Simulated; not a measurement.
Input deck for the program, then the block of the output on the nuclei.

The start is an entry of the Crystallography Open Database (COD).

```yaml
crystal:
  lattice:
    - [4.99, 0.0, 0.0]
    - [0.0, 5.05, 0.0]
    - [-0.88509, 0.0, 5.12412]
  atoms:
    - { symbol: Ta, position: [0.294, 0.046, 0.215] }
    - { symbol: Ta, position: [0.706, 0.546, 0.285] }
    - { symbol: Ta, position: [0.706, 0.954, 0.785] }
    - { symbol: Ta, position: [0.294, 0.454, 0.715] }
    - { symbol: "N", position: [0.442, 0.744, 0.481] }
    - { symbol: "N", position: [0.558, 0.244, 0.019] }
    - { symbol: "N", position: [0.558, 0.256, 0.519] }
    - { symbol: "N", position: [0.442, 0.756, 0.981] }
    - { symbol: O, position: [0.063, 0.328, 0.346] }
    - { symbol: O, position: [0.937, 0.828, 0.154] }
    - { symbol: O, position: [0.937, 0.672, 0.654] }
    - { symbol: O, position: [0.063, 0.172, 0.846] }
kpoints:
  mp_grid: { grid: [6, 6, 6] }
scf:
  occupations: { method: fermi_dirac, width: 0.02 }
hamiltonian:
  xc: pbe
  pseudopotentials: { kind: paw }
output:
  forces: true
  stress: true
  populations: true
  efg:
    quadrupole_moments_barn: { Ta: 3.17, "N": 0.02044, O: -0.02558 }
    contact_densities: true
relax:
  f_tol: 0.02
  max_steps: 60
```

```sh
dft run input.yaml --threads 4 --pin off --max-ram 8192MiB --backend cpu --events-out ev --progress --plain --runs-dir out
```

The run relaxes the ions first, and the block belongs to the relaxed positions.

Of the output, the block on the nuclei alone is shown; the set-up, the SCF iterations, energies, forces and stress are cut. One atom of each set with nearly equal values is shown.

```
--- PAW observables at the nuclei: V_zz in 10²¹ V/m², potentials from the cell's mean, atoms counted from 1 ---
  atom   1  Ta V_zz =   -13.254076   η = 0.8000   by run symmetry: allowed   C_q = -1015.9284 MHz
            electrostatic potential = -14492.828329 V   contact ρ = 8154512.650148 e/Å³
  atom   5  N  V_zz =    +1.123519   η = 0.4834   by run symmetry: allowed   C_q = +0.5553 MHz
            electrostatic potential = -524.164731 V   contact ρ = 1414.622431 e/Å³
  atom   9  O  V_zz =    -2.938959   η = 0.8739   by run symmetry: allowed   C_q = +1.8178 MHz
            electrostatic potential = -631.686411 V   contact ρ = 2156.749280 e/Å³
```

Without spin–orbit coupling the gradients at and beside Ta can be off by some per cent, at some sites by more. With these PAW files V_zz is typically within 2 to 3 % of all-electron values, but misses above 10 % occur on Ta.

Run time: a run of the calculation behind this (12 atoms in its input) took 47 s (wall time) on 4 threads of Arm Neoverse V1, with a peak memory of 0.88 GiB. The host was shared with other jobs. The program was a development build.
